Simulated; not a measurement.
The system is CuO.

```
Cu O
1.0
     2.87950    0.00000    0.00000
     0.03907    2.87928    0.00000
     0.01750    0.01724    5.17634
Cu O
2 2
Cartesian
  0.0195 1.4396 0.0000
  1.4485 0.0086 2.5882
  2.8881 0.0177 3.8817
  0.0479 2.8788 1.2947
```

The cell comes from a database or a generator and needn't be the stable form of this composition.

Base run:

* Program: an electronic-structure code
* Functional: PBEsol
* Potentials or basis: all-electron LAPW, non-relativistic
* Cutoff: 413 eV
* Density cutoff: 1653 eV
* Basis error allowed: 0.002 eV/atom
* k mesh: 9 × 9 × 5
* Occupations: fermi-dirac, width 0.05 eV
* Spin: no spin polarisation

Its results: pressure 0.3 GPa; largest force 0.011 eV/Å.

Q: The run is repeated on the same cell with these changes: potentials or basis from all-electron LAPW, non-relativistic to all-electron PAW datasets made for the crystal. What comes out?

A: Pressure -2.0 GPa; largest force 0.013 eV/Å.

Caveats: the run has no spin polarisation.

Not every run made on this cell is shown here.

Run times: of two timed runs behind this (inputs of 4 atoms), the shorter took 73 s of wall time and the longer 97 s, on 2 threads of AMD EPYC 7571 or Arm Neoverse V2. For example: PBEsol band structure, 73 s. The hosts were shared, so the times are rough. The program was a development build.
